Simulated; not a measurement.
**11B NMR of the central transition in BeB₂C₂**

Cell: a computed structure from the Materials Project (it need not be an observed phase).

Space group Pmmn:1 (No. 59); a = 5.4340, b = 6.1330, c = 4.7015 Å.

```
site  Wyckoff  site symmetry       x       y       z
  Be       4e            m..  0.5000  0.7967  0.1836
  B5       2b            mm2  0.0000  0.5000  0.4786
  B6       4f            .m.  0.7483  0.5000  0.9918
  B7       2a            mm2  0.0000  0.0000  0.4993
 C13       4f            .m.  0.2568  0.0000  0.3398
 C16       2a            mm2  0.5000  0.5000  0.1660
 C18       2b            mm2  0.5000  0.0000  0.8553
```

One atom of each set is listed.

All values are calculated (DFT, PBE, plane waves and PAW, scalar-relativistic, 420 eV cutoff, Γ-centred 5×5×6 k-points, Fermi–Dirac smearing 0.02 eV), not measured.

11B has I = 3/2 and Q = 40.59 mb (Pyykkö 2018); at 16.4 T its Larmor frequency is ν₀ = 224.1 MHz. Only the quadrupole interaction is simulated: positions count from each site's isotropic chemical shift, and J coupling is left out, as are shift anisotropy and dipolar coupling, which fast spinning averages.

Task: What does the 11B spectrum (fast magic-angle spinning) show for each site?

Result: 

```tsv
site	first shell	C_Q (MHz)	η	P_Q (MHz)	δ_QIS (ppm)	breadth (kHz)
B5	3 C at 1.57 Å, 2 Be at 2.02 Å	2.68	0.03	2.68	-3.57	1.73
B6	3 C at 1.54–1.58 Å, 2 Be at 2.03 Å	2.66	0.16	2.67	-3.55	1.78
B7	3 C at 1.57–1.58 Å	3.67	0.11	3.68	-6.75	3.34
```

δ_QIS = −(ν_Q²/30ν₀²)[I(I+1) − 3/4](1 + η²/3) × 10⁶ ppm with ν_Q = 3|C_Q|/[2I(2I−1)]; it falls as 1/B₀² in ppm, and the breadth as 1/B₀ in kHz.

At B7 V_zz stands upright on the plane through its three neighbours (within 1°).

With a gap of 0.4 eV on this mesh, the gradients can still move by some per cent as the k-mesh gets denser.

Hardware: 1 thread of Intel Xeon Platinum 8375C CPU @ 2.90GHz (Ice Lake) (x86_64; 44 cores open to the job, memory cap 2.5 GiB, no GPU), a shared host with a load of 0.4 a core. Wall time 27 s, CPU time 27 s, peak memory 0.61 GiB.
